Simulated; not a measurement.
The system is EuMg2Bi2.

```
Bi Eu Mg
1.0
     4.77160    0.00000    0.00000
    -2.38580    4.13233    0.00000
     0.00000    0.00000    7.83650
Bi Eu Mg
2 1 2
Cartesian
  0.0000 2.7549 5.8780
  2.3858 1.3774 1.9585
  0.0000 0.0000 0.0000
  0.0000 2.7549 2.9183
  2.3858 1.3774 4.9182
```

* Program: an electronic-structure code
* Task: relaxation of cell and atoms
* Functional: PBEsol
* Potentials or basis: built-in PAW
* Cutoff: 420 eV (not typed: the program's choice for these potentials)
* k mesh: 7 × 7 × 4
* Occupations: fermi-dirac, width 0.05 eV
* Spin: collinear spin, ferromagnetic start
* Starting moments: [0.0, 0.0, 7.0, 0.0, 0.0] μB

At the start: volume 30.90 Å³/atom.

Question: How do energy, volume and symmetry change on relaxing?

Answer: It ends after 5 steps and the volume is 30.24 Å³/atom (-2.2 %); space group P-3m1 (No. 164, to 0.05 Å); moment 7.00 μB per cell.

The path:
| step | energy change (eV) | largest force (eV/Å) | volume (Å³) |
| --- | --- | --- | --- |
| 1 | 0.0000 | 0.2226 | 154.52 |
| 2 | -0.0201 | 0.1205 | 151.48 |
| 3 | -0.0235 | 0.0160 | 151.42 |
| 4 | -0.0237 | 0.0003 | 151.18 |
| 5 | -0.0230 | 0.0003 | 151.18 |

Final structure:
```xyz
5
Lattice="4.7745 0.0000 0.0000 -2.3872 4.1348 0.0000 0.0000 0.0000 7.6581" Properties=species:S:1:pos:R:3 pbc="T T T"
Bi    0.0000    2.7565    5.8006
Bi    2.3872    1.3783    1.8575
Eu    0.0000    0.0000    0.0000
Mg    0.0000    2.7565    2.8288
Mg    2.3872    1.3783    4.8293
```

Caveat: the plane-wave basis is chosen anew once the cell has moved, so the energies of steps on either side of that aren't comparable; without U or exact exchange the f levels are misplaced, which can close gaps and shift moments and volumes; the PAW data sets come from PBE, with cores solved anew for the run's functional, which leaves a small shift of forces and pressure.

The PBEsol cell relaxation behind this (5 atoms in its input) took 23 s of wall time on 2 threads of AMD EPYC 9R45 (Zen 5), with a peak memory of 0.7 GiB. The command was `dft run input.yaml --threads 2 --pin off --max-ram 5632MiB --backend cpu --events-out ev --progress --plain --runs-dir out`. The host was shared with other jobs. The program was a development build.
